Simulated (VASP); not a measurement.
A run of VASP 6.6.1:

INCAR

```
PREC = Accurate ; ENCUT = 580
EDIFF = 1E-7 ; ISMEAR = 0
SIGMA = 0.1 ; LREAL = False
LASPH = True ; NELM = 100
ALGO = Normal ; ISIF = 3
LWAVE = False ; LCHARG = False
GGA = PS ; IBRION = 2
NSW = 90 ; EDIFFG = -0.005
```

The input KPOINTS:

```
Automatic mesh
0
Gamma
  14 14 14
```

The input POSCAR:

```
SiRu
1.0
    2.9161240700      0.0000000000      0.0000000000
    0.0000000000      2.9161240700      0.0000000000
    0.0000000000      0.0000000000      2.9161240700
Si Ru
1 1
Direct
    0.5000000000      0.5000000000      0.5000000000
    0.0000000000      0.0000000000      0.0000000000
```

Potentials or basis: VASP PAW PBE potentials, release 64 (Si, Ru).

Run with:

```sh
$ cat potpaw_PBE.64/Si/POTCAR potpaw_PBE.64/Ru/POTCAR > POTCAR
$ mpirun -np 1 vasp_std > vasp.out
```

Hardware: 1 thread of Intel(R) Xeon(R) Platinum 8488C (Sapphire Rapids), with other jobs on the host.

How long does it take, and how much memory?

Wall time 28 s on 1 thread of Intel(R) Xeon(R) Platinum 8488C (Sapphire Rapids) (shared host), peak memory 0.18 GiB. Counts: scf iterations 30, k points 120, ion steps 3.
